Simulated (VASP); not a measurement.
A run of VASP 6.6.1:

Contents of INCAR:

```
ALGO = Fast
EDIFF = 1E-6
EDIFFG = -0.005
ENCUT = 600
GGA = PS
IBRION = 2
ISIF = 3
ISMEAR = -1
IVDW = 11
LASPH = T
LCHARG = F
LREAL = F
LWAVE = F
NELM = 100
NSW = 60
PREC = Accurate
SIGMA = 0.05
```

The input KPOINTS:

```
k-points
0
Gamma
  10 10 10
```

File POSCAR:

```
Zr
1.0
   -1.8100000000      1.8100000000      1.8100000000
    1.8100000000     -1.8100000000      1.8100000000
    1.8100000000      1.8100000000     -1.8100000000
Zr
1
Direct
    0.0000000000      0.0000000000      0.0000000000
```

Potentials or basis: VASP PAW PBE potentials, release 64 (Zr_sv).

The run is started by

```sh
$ cat potpaw_PBE.64/Zr_sv/POTCAR > POTCAR
$ mpirun -np 1 vasp_std > vasp.out
```

Hardware: 1 thread of Intel(R) Xeon(R) Platinum 8175M CPU @ 2.50GHz (Skylake/Cascade Lake) (shared host).

**Question.** Estimate the wall time of this run.

**Answer.** Wall time 120 s on 1 thread of Intel(R) Xeon(R) Platinum 8175M CPU @ 2.50GHz (Skylake/Cascade Lake), on a shared host, peak memory 0.18 GiB. Counts: scf iterations 57, k points 47, ion steps 3.
